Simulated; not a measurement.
## LuP: frozen-core PAW against all-electron methods

```xyz
2
Lattice="0.0000 2.7619 2.7619 2.7619 0.0000 2.7619 2.7619 2.7619 0.0000" Properties=species:S:1:pos:R:3 pbc="T T T"
Lu    0.0000    0.0000    0.0000
P     2.7619    2.7619    2.7619
```

Atom numbers follow the list: Lu1, P2.

The cell is the one relaxed in the Materials Project (mp-10192), not relaxed further here; entries there can be hypothetical.

No spin–orbit coupling, which matters for the heavy atoms here.

Levels of theory: DFT, LDA, PAW with the program's default frozen-core files, scalar-relativistic; DFT, LDA, all-electron LAPW, scalar-relativistic.

For PAW: a Γ-centred 11×11×11 k mesh, Fermi–Dirac smearing of 0.03 eV, cutoff 420 eV, no spin polarisation; the PAW files were made with PBE, and the program remakes their frozen cores for this functional. LAPW targets a basis error of 0.5 meV/atom. The runs share mesh, smearing and spin set-up. Plane-wave (PAW) pressures include the program's estimate of the Pulay term.

Stress and pressure are positive in compression.

Levels count from the Fermi level.

PAW results:

| quantity | PAW |
| --- | --- |
| pressure (GPa) | -6.43 |
| highest filled level at W (eV) | -2.689 |
| lowest empty level at W (eV) | 3.089 |
| highest filled level at Γ (eV) | -4.550 |
| lowest empty level at Γ (eV) | 0.561 |
| highest filled level at K (eV) | -1.547 |
| lowest empty level at K (eV) | 1.273 |

(1) What does full-potential LAPW give for the same quantities?

Answers

(1) 
```tsv
quantity	LAPW
pressure (GPa)	-6.42
highest filled level at W (eV)	-2.689
lowest empty level at W (eV)	3.089
highest filled level at Γ (eV)	-4.554
lowest empty level at Γ (eV)	0.561
highest filled level at K (eV)	-1.547
lowest empty level at K (eV)	1.273
```

Of two timed runs behind this (inputs of 2 atoms), the shorter needed 14 s of wall time and the longer 19 s, on one thread of Arm Neoverse V2. Launch command: `dft run input.yaml --threads 1 --pin off --max-ram 2048MiB --backend cpu --events-out ev --progress --plain --runs-dir out`. The hosts were shared, and the program was a development build.
